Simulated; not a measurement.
A run of the program is set up as follows.

File input.yaml:

```yaml
crystal:
  lattice:
    - [3.827678, 0.0, 0.0]
    - [0.0, 1.890086, 5.042673]
    - [0.0, -1.890086, 5.042673]
  atoms:
    - { symbol: Hf, position: [0.0, 0.14667, 0.14667] }
    - { symbol: Hf, position: [0.5, 0.853821, 0.853821] }
    - { symbol: Si, position: [0.0, 0.421172, 0.421172] }
    - { symbol: Al, position: [0.5, 0.578337, 0.578337] }
kpoints:
  mp_grid: { grid: [7, 8, 8] }
scf:
  occupations: { method: fermi_dirac, width: 0.05 }
hamiltonian:
  xc: pbesol
  pseudopotentials: { kind: all_electron, lapw: { basis_error: 0.001 } }
output:
  forces: true
  stress: true
  eigenvalues: true
  populations: true
```

Potentials or basis: all-electron LAPW, scalar-relativistic.

Run with:

```console
$ dft run input.yaml --threads 2 --pin off --max-ram 8192MiB --backend cpu --events-out ev --progress --plain --runs-dir out
```

Question: Predict the Loewdin charges.

Answer: Hf +0.32, +0.34; Si -0.17; Al -0.33 e.

Question: What does it give for the largest force?

Answer: 0.095 eV/Å.

Question: Predict the pressure.

Answer: -4.0 GPa.

Forces in eV/Å, atoms in the order of the input:
```
Hf   0.000  0.000  0.087
Hf   0.000  0.000 -0.028
Si   0.000  0.000 -0.095
Al   0.000  0.000  0.037
```

The run has no spin-orbit coupling, so splittings on Hf are missing.

Time and hardware: the PBEsol single point behind this (4 atoms in its input) needed 1.9 min of wall time on 2 threads of AMD EPYC 7R43 (Zen 3), with a peak memory of 0.79 GiB. The host was shared, so the time is rough. The program was a development build.
